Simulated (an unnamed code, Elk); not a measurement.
MnRh: computed DOS

```cif
data_structure
_symmetry_space_group_name_H-M 'Pm-3m'
_symmetry_Int_Tables_number 221
_cell_length_a 3.0440
_cell_length_b 3.0440
_cell_length_c 3.0440
_cell_angle_alpha 90.000
_cell_angle_beta 90.000
_cell_angle_gamma 90.000
_cell_volume 28.21
loop_
_atom_site_label
_atom_site_type_symbol
_atom_site_symmetry_multiplicity
_atom_site_Wyckoff_symbol
_atom_site_fract_x
_atom_site_fract_y
_atom_site_fract_z
_atom_site_occupancy
Mn1 Mn 1 a 0.00000 0.00000 0.00000 1
Rh1 Rh 1 b 0.50000 0.50000 0.50000 1
```

The runs use the primitive cell with vectors (3.044, 0.000, 0.000), (0.000, 3.044, 0.000), (0.000, 0.000, 3.044) Å, to which the k mesh refers.

The cell is COD entry 1522186, as deposited and not checked against the literature; nothing was relaxed.

Runs of this kind can end on a higher state of the open shell or of the magnetic order, so this needn't be the ground state of the method.

Method: Elk 11.2.3 with local patches, DFT, PBE, all-electron APW+lo, Dirac cores, scalar-relativistic bands.

The runs use a Γ-centred 9×9×9 k mesh, Fermi–Dirac smearing of 0.0272 eV, R·Kmax = 8 on the mean sphere radius, lmax = 10, spin-polarised from start moments Mn1 up, ending with a cell moment of 4.09 μB; the unnamed code's LAPW agrees with Elk's plain run of this crystal in finding no gap and within 0.2 μB a magnetic atom in the moment (where the two part, Elk's levels and gaps are left out).

States per eV and cell, averaged over 0.4 eV, from -5.9 to 3.9 eV, with energies (bin centres) from the Fermi level; empty bins are left out. The partial columns, the largest 5 alone, are parts inside the muffin-tin spheres by angular momentum, or the part between the spheres (interstitial), summed over atoms of an element and both spins.

| E (eV) | spin-up | spin-down | Mn d | Rh d | interstitial | Rh p | Mn p |
| --- | --- | --- | --- | --- | --- | --- | --- |
| -5.8 | 0.20 | 0.12 | 0.01 | 0.02 | 0.17 | 0.01 | 0.01 |
| -5.4 | 0.50 | 0.17 | 0.06 | 0.13 | 0.29 | 0.02 | 0.02 |
| -5.0 | 1.12 | 0.24 | 0.21 | 0.39 | 0.50 | 0.03 | 0.03 |
| -4.7 | 1.60 | 0.62 | 0.43 | 0.78 | 0.70 | 0.04 | 0.04 |
| -4.3 | 1.56 | 0.92 | 0.52 | 0.96 | 0.72 | 0.04 | 0.05 |
| -3.9 | 1.82 | 1.03 | 0.71 | 1.30 | 0.66 | 0.03 | 0.05 |
| -3.5 | 1.97 | 1.58 | 0.93 | 1.67 | 0.77 | 0.05 | 0.06 |
| -3.1 | 1.92 | 1.63 | 0.98 | 1.64 | 0.74 | 0.06 | 0.07 |
| -2.7 | 2.30 | 1.67 | 1.26 | 1.76 | 0.74 | 0.08 | 0.07 |
| -2.3 | 1.31 | 1.49 | 0.86 | 1.33 | 0.48 | 0.05 | 0.05 |
| -2.0 | 1.00 | 1.88 | 0.78 | 1.51 | 0.45 | 0.05 | 0.04 |
| -1.6 | 2.10 | 1.64 | 1.33 | 1.78 | 0.48 | 0.06 | 0.05 |
| -1.2 | 3.38 | 1.14 | 2.07 | 1.81 | 0.47 | 0.07 | 0.05 |
| -0.8 | 2.26 | 0.70 | 1.30 | 1.15 | 0.36 | 0.08 | 0.04 |
| -0.4 | 1.71 | 0.35 | 0.67 | 1.03 | 0.24 | 0.05 | 0.03 |
| 0.0 | 1.54 | 0.13 | 0.59 | 0.85 | 0.15 | 0.03 | 0.02 |
| 0.4 | 0.75 | 0.21 | 0.41 | 0.42 | 0.09 | 0.01 | 0.01 |
| 0.7 | 0.28 | 1.49 | 0.91 | 0.59 | 0.20 | 0.03 | 0.01 |
| 1.1 | 0.21 | 2.76 | 1.77 | 0.73 | 0.34 | 0.06 | 0.03 |
| 1.5 | 0.27 | 2.50 | 1.70 | 0.61 | 0.32 | 0.05 | 0.04 |
| 1.9 | 0.32 | 1.95 | 1.39 | 0.49 | 0.26 | 0.04 | 0.04 |
| 2.3 | 0.32 | 1.91 | 1.55 | 0.37 | 0.20 | 0.04 | 0.03 |
| 2.7 | 0.29 | 1.27 | 1.04 | 0.27 | 0.16 | 0.03 | 0.03 |
| 3.1 | 0.27 | 0.39 | 0.29 | 0.14 | 0.13 | 0.04 | 0.03 |
| 3.4 | 0.26 | 0.44 | 0.30 | 0.13 | 0.15 | 0.05 | 0.04 |
| 3.8 | 0.25 | 0.40 | 0.24 | 0.12 | 0.16 | 0.05 | 0.04 |

Q: Which of the resolved shells contributes most within 0.3 eV of the Fermi level?

A: Rh d, with 49 % of all states there; Mn d follows with 37 %.

Q: Where is the centre of the filled Mn d states between -15 eV and the top of the filled states?

A: -2.22 eV from the Fermi level.

Wall time of the runs with 2 atoms in the input: unnamed code, 42 s. They ran on one thread (processor not recorded). The unnamed code was a development build.
